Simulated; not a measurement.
**Sr$_{3}$Mg: energy along a strain**

Sr$_{3}$Mg, Pm-3m, a = 5.654 Å. The structure is a Materials Project entry; whether it is the stable form wasn't checked. The program: PBE, PAW, 420 eV, Γ-centred 8×8×8 mesh on 4 atoms, Gaussian smearing 0.15 eV; no spin polarisation. Cell vectors (Å): 5.654 0.000 0.000; 0.000 5.654 0.000; 0.000 0.000 5.654. The cell is strained by x per cent times the pattern (1 -1 0 0 0 0) in the order xx yy zz yz xz xy (engineering shears), with fractional coordinates held. y is the free energy over the start, V0 = 45.193 Å³/atom. Symmetry makes y even in x. Points with a strain past 8.5 % were computed too (2) and aren't used here.

```
x (%) y (meV/atom)
-5.00          1.97
 0.00          0.00
 1.25          0.09
 2.50          0.40
 3.75          0.99
 6.25          3.41
 7.50             ?
```

Task: Fit y = c2 x² + c4 x⁴ to the other rows, get the stiffness along the pattern, and predict the missing energy.

Result: Least squares on the rows shown. y = 0.06170 x² + 0.0006587 x⁴. The clamped-ion stiffness p·C·p = 2 × 0.6170 eV × 160.2 / 45.193 Å³ = 4.4 GPa. With a term in x⁶ added, the coefficient of x² becomes 0.05766, 7 % less, which shows how far this figure hangs on the form. At x = 7.50 the fit asked for gives 5.55 meV/atom. The run gave 5.40 meV/atom, so the fit is 0.15 meV/atom too high, a small miss on the scale of the series.

Cost: 9 runs of about 4.1 core-minutes in all, on Arm Neoverse V1 (shared hosts).